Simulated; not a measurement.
# ⁶⁷Zn NMR of the central transition in ZnH2O2

Cell: a Materials Project structure (computed, not necessarily an observed phase), atoms as given.

Space group P2_1 (No. 4); a = 4.7990, b = 8.8052, c = 5.0560 Å, β = 90.38°.

| site | Wyckoff | site symmetry | x | y | z |
| --- | --- | --- | --- | --- | --- |
| Zn1 | 2a | 1 | 0.6801 | 0.6335 | 0.1400 |
| Zn2 | 2a | 1 | 0.8138 | 0.3818 | 0.6450 |
| H5 | 2a | 1 | 0.4807 | 0.5975 | 0.6728 |
| H6 | 2a | 1 | 0.0054 | 0.4137 | 0.1790 |
| H9 | 2a | 1 | 0.7220 | 0.9091 | 0.1274 |
| H10 | 2a | 1 | 0.7863 | 0.1048 | 0.6382 |
| O13 | 2a | 1 | 0.5495 | 0.5275 | 0.8169 |
| O14 | 2a | 1 | 0.9378 | 0.4857 | 0.3193 |
| O17 | 2a | 1 | 0.8739 | 0.8320 | 0.0997 |
| O18 | 2a | 1 | 0.6314 | 0.1801 | 0.6080 |

One atom of each set is listed.

Method: Kohn–Sham DFT, PBE, plane waves and PAW, scalar-relativistic, 420 eV cutoff, Γ-centred 5×3×5 k-points, Fermi–Dirac smearing 0.02 eV.

⁶⁷Zn has I = 5/2 and Q = 122.0 mb (Pyykkö 2018); at 28.2 T its Larmor frequency is ν₀ = 75.3 MHz. Only the quadrupole interaction is simulated: positions count from each site's isotropic chemical shift, and J coupling is left out, as are shift anisotropy and dipolar coupling, which fast spinning averages.

**Question.** Simulate the second-order pattern (fast magic-angle spinning, Gaussian broadening 0.3 kHz) of site Zn1 (4 O at 1.98–2.01 Å).

**Answer.** The calculation gives C_Q = -6.03 MHz and η = 0.07, so ν_Q = 0.905 MHz and the centre of gravity lies at -38.6 ppm (-2.90 kHz).

```json
{"offset (kHz)": "-7.516", "height": "0"}
{"offset (kHz)": "-7.212", "height": "3"}
{"offset (kHz)": "-6.909", "height": "6"}
{"offset (kHz)": "-6.606", "height": "6"}
{"offset (kHz)": "-6.302", "height": "6"}
{"offset (kHz)": "-5.999", "height": "7"}
{"offset (kHz)": "-5.696", "height": "7"}
{"offset (kHz)": "-5.392", "height": "7"}
{"offset (kHz)": "-5.089", "height": "8"}
{"offset (kHz)": "-4.786", "height": "22"}
{"offset (kHz)": "-4.482", "height": "76"}
{"offset (kHz)": "-4.179", "height": "69"}
{"offset (kHz)": "-3.876", "height": "51"}
{"offset (kHz)": "-3.572", "height": "45"}
{"offset (kHz)": "-3.269", "height": "43"}
{"offset (kHz)": "-2.966", "height": "42"}
{"offset (kHz)": "-2.662", "height": "43"}
{"offset (kHz)": "-2.359", "height": "45"}
{"offset (kHz)": "-2.056", "height": "49"}
{"offset (kHz)": "-1.752", "height": "57"}
{"offset (kHz)": "-1.449", "height": "79"}
{"offset (kHz)": "-1.146", "height": "100"}
{"offset (kHz)": "-0.842", "height": "34"}
{"offset (kHz)": "-0.539", "height": "1"}
```

The run behind this (20 atoms in its input) took 75 s of wall time on one thread of Arm Neoverse V1. The command was `dft run input.yaml --threads 1 --pin off --max-ram 2560MiB --backend cpu --events-out ev --progress --plain --runs-dir out`. The host was shared with other jobs. The program was a development build.
